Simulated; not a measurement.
Set up this calculation, as the native input.

```yaml
Task: single point
Functional: PBE
Potentials_or_basis: all-electron LAPW, scalar-relativistic
Cutoff: 252 eV (chosen from the basis error)
Basis_error_allowed: 0.001 eV/atom
k_mesh: 8 × 8 × 8
Occupations: gaussian, width 0.02 eV
Spin: collinear spin, ferromagnetic start
Starting_moments: "[0.0, 4.0] μB"
```

The system is MnAu.

```xyz
2
Lattice="3.2078 0.0000 0.0000 0.0000 3.2078 0.0000 0.0000 0.0000 3.2078" Properties=species:S:1:pos:R:3 pbc="T T T"
Au    0.0000    0.0000    0.0000
Mn    1.6039    1.6039    1.6039
```

The cell comes from a database or a generator and needn't be the stable form of this composition.

The input as run:

input.yaml

```yaml
crystal:
  lattice:
    - [3.20775807, 0.0, 0.0]
    - [0.0, 3.20775807, 0.0]
    - [0.0, 0.0, 3.20775807]
  atoms:
    - { symbol: Au, position: [0.0, 0.0, 0.0] }
    - { symbol: Mn, position: [0.5, 0.5, 0.5], spin: 4.0 }
kpoints:
  mp_grid: { grid: [8, 8, 8] }
scf:
  occupations: { method: gaussian, width: 0.02 }
hamiltonian:
  xc: pbe
  pseudopotentials: { kind: all_electron, lapw: { basis_error: 0.001 } }
magnetization:
  spin_polarized: true
output:
  forces: true
  stress: true
  eigenvalues: true
```

Potentials or basis: all-electron LAPW, scalar-relativistic.

Launch:

```sh
$ dft run input.yaml --threads 2 --pin off --max-ram 6144MiB --backend cpu --events-out ev --progress --plain --runs-dir out
```

It gave:

| Property | Result |
| --- | --- |
| Pressure | 0.6 GPa |
| Band gap on the k mesh | none (metal or under the smearing width) |
| Net moment | 4.05 μB per cell |
| Absolute moment | 4.23 μB per cell |
| Site moments | Au +0.05; Mn +3.95 μB |

It took 25 s on 2 threads of Intel(R) Xeon(R) Processor @ 2.70GHz, on a shared host, peak memory 0.52 GiB.
